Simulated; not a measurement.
Structure: PbHfO₃ (Pm-3m) from a database of computed structures, at its r2SCAN minimum. It is cubic, Pm-3m (No. 221); a = 4.132 Å in the conventional setting, 14.11 Å³ an atom. Hf is surrounded by 6 O at 2.07 Å; Pb is surrounded by 12 O at 2.92 Å; O is surrounded by 2 Hf at 2.07 Å and 4 Pb at 2.92 Å.

```yaml
crystal:
  lattice:
    - [4.13199, 0.00000, 0.00000]
    - [0.00000, 4.13199, 0.00000]
    - [0.00000, 0.00000, 4.13199]
  atoms:
    - { symbol: Hf, position: [0.50000, 0.50000, 0.50000] }
    - { symbol: Pb, position: [0.00000, 0.00000, 0.00000] }
    - { symbol: O, position: [0.00000, 0.50000, 0.50000] }
    - { symbol: O, position: [0.50000, 0.00000, 0.50000] }
    - { symbol: O, position: [0.50000, 0.50000, 0.00000] }
```

4 runs of the program on this cell differ in the functional (and in the settings that go with it). Levels are in eV from each run's valence top; v1 is the last filled band, c1 the first empty one.

Run A, mean stress +0.1 GPa (compression positive):
```tsv
point	v4	v3	v2	v1	c1	c2
Γ	-1.30	-0.74	-0.74	-0.74	6.36	6.36
X	-1.57	-0.76	-0.76	0.00	4.18	6.43
M	-2.44	-1.57	-1.40	-0.24	6.32	6.43
R	-4.53	-0.26	-0.26	-0.26	7.91	7.91
```

Run B, mean stress +4.2 GPa (compression positive):
```tsv
point	v4	v3	v2	v1	c1	c2
Γ	-0.97	-0.36	-0.36	-0.36	4.31	4.31
X	-1.20	-0.40	-0.40	0.00	2.47	4.36
M	-2.05	-1.53	-0.93	0.00	4.46	4.56
R	-3.86	-0.03	-0.03	-0.03	5.85	5.85
```

Run C, mean stress +0.1 GPa (compression positive):
```tsv
point	v4	v3	v2	v1	c1	c2
Γ	-1.27	-0.71	-0.71	-0.71	5.63	5.63
X	-1.53	-0.74	-0.74	0.00	3.50	5.71
M	-2.39	-1.55	-1.36	-0.20	5.62	5.72
R	-4.48	-0.23	-0.23	-0.23	7.18	7.18
```

Run D, mean stress 0.0 GPa (compression positive):
```tsv
point	v4	v3	v2	v1	c1	c2
Γ	-1.02	-0.42	-0.42	-0.42	4.81	4.81
X	-1.25	-0.46	-0.46	0.00	2.91	4.86
M	-2.08	-1.53	-1.01	-0.03	4.95	5.00
R	-4.00	-0.06	-0.06	-0.06	6.34	6.34
```

Problem. Match the runs to PBE, r2SCAN, HSE06, PBE0.

Solution. A is PBE0, B is PBE, C is HSE06, D is r2SCAN. In order of the gap: PBE 2.47, r2SCAN 2.91, HSE06 3.50, PBE0 4.18 eV.

(Simulation; spin polarisation is off.)

Spin-orbit coupling is left out; in compounds of Pb, Bi, Tl or Hg it can lower a gap by up to about 1 eV, split its edges or invert the bands.

The program warns that its thresholds are loose for a hybrid's stress.

The meshes of the hybrids are coarse, so their gaps aren't converged to the digits shown.

Wall time of the runs with 5 atoms in the input: PBE band structure, 2 s; r2SCAN single point, 2.9 s; PBE relaxation, 4.1 s; r2SCAN relaxation, 10 s; PBE0 single point, 37 s; HSE06 single point, 37 s. They ran on 4 threads of Arm Neoverse V1. Launch command: `dft run input.yaml --threads 4 --pin off --max-ram 6451MiB --backend cpu --events-out ev --progress --plain --runs-dir out`. This isn't a like-for-like benchmark. The hosts were shared, so the times are rough. The program was a development build.
